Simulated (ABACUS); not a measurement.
Bi: equation of state with PBE

Bi:

```
Bi
1.0
     2.26750    1.30914    3.93800
    -2.26750    1.30914    3.93800
     0.00000   -2.61828    3.93800
Bi
2
Direct
  0.76600 0.76600 0.76600
  0.23400 0.23400 0.23400
```

| Quantity | Value |
| --- | --- |
| Program | ABACUS 3.10.1 |
| Task | equation of state |
| Functional | PBE |
| Potentials or basis | PseudoDojo NC SR 0.4.1 PBE standard |
| Cutoff | 1361 eV |
| Density cutoff | 5442 eV |
| Basis | DZP LCAO (the cutoffs set its grid) |
| k mesh | 7 × 7 × 7 |
| Occupations | fermi-dirac, width 0.05 eV |
| Spin | no spin polarisation |

- Equilibrium volume: 37.32 Å³/atom (rough: see the caveat)
- Bulk modulus at fixed shape and positions: 42 GPa (rough)

Energy against volume, from the lowest point:
| volume (Å³/atom) | energy (meV/atom) |
| --- | --- |
| 32.965 | 84.42 |
| 33.667 | 57.06 |
| 34.368 | 35.75 |
| 35.070 | 19.96 |
| 35.771 | 9.10 |
| 36.472 | 2.56 |
| 37.174 | 0.00 |

All runs of the series together: 35 s on 4 threads of Intel(R) Xeon(R) CPU @ 2.60GHz (Ice Lake), with other jobs on the host.

Caveat: the atomic orbitals were generated for these runs and aren't a published set; the minimum lies near or beyond the end of the volumes run; the cell was scaled at fixed shape and fractional positions, which overstates the stiffness of a crystal with free parameters, most of all of layers and chains; the basis of atomic orbitals isn't converged, which shifts pressures, moduli and gaps.
